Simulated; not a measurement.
## MgZn₂O₃: what symmetry allows forces and stress to be

```
CELL_PARAMETERS angstrom
3.14454 0.00000 0.00000
-1.57227 2.69922 -0.01200
0.00000 -0.03383 7.75437
ATOMIC_POSITIONS crystal
Mg 0.99563 0.99125 0.00269
Zn 0.32724 0.65447 0.67156
Zn 0.66880 0.33760 0.33337
O 0.33439 0.66878 0.15833
O 0.66951 0.33901 0.83419
O 0.00444 0.00888 0.49985
```

Computed with DFT PBE, scalar-relativistic, plane waves, PAW.

Settings: cutoff 420 eV, Γ-centred mesh 12×12×4 on the computed 6-atom cell, Gaussian smearing of 0.02 eV; no spin polarisation.

This distorted cell has space group Cm, with 2 operations.

Question: Without a calculation: in which directions can each atom feel a force?

Answer: A force must be left unchanged by every operation that keeps its atom in place, so it lies in the space that those operations leave fixed. Atoms that the group maps onto each other feel forces of one size.
| atom | site symmetry | operations at the site | equivalent to atom | allowed force (Cartesian) |
| --- | --- | --- | --- | --- |
| Mg1 | m | 2 | 1 | in the plane normal to (1.00, 0.00, 0.00) |
| Zn2 | m | 2 | 2 | in the plane normal to (1.00, 0.00, 0.00) |
| Zn3 | m | 2 | 3 | in the plane normal to (1.00, 0.00, 0.00) |
| O4 | m | 2 | 4 | in the plane normal to (1.00, 0.00, 0.00) |
| O5 | m | 2 | 5 | in the plane normal to (1.00, 0.00, 0.00) |
| O6 | m | 2 | 6 | in the plane normal to (1.00, 0.00, 0.00) |

That leaves 12 independent force components of 18, tied by 2 conditions that the forces sum to zero, so 10 remain. A relaxation in this cell that keeps the symmetry moves the atoms in these directions alone.

Question: And the stress tensor?

Answer: It must be invariant under the point group, which leaves 4 independent components: xz, xy vanish.

Question: Do the computed values obey this?

Answer: Yes. Forces (eV/Å):
```
Mg1  0.000  0.083 -0.136
Zn2  0.000  0.056 -0.125
Zn3  0.000 -0.033  0.149
O4   0.000 -0.009  0.031
O5   0.000 -0.083  0.264
O6   0.000 -0.015 -0.183
```

Stress (GPa, compression positive, xx yy zz yz xz xy): -11.49 -10.88 -14.00 0.02 0.00 0.00. The program imposes the same operations on density, forces and stress, so this confirms the analysis and is no independent test of the calculation.

Timing: the PBE single point behind this (6 atoms in its input) needed 38 s of wall time on one thread (processor not recorded). The program was a development build.
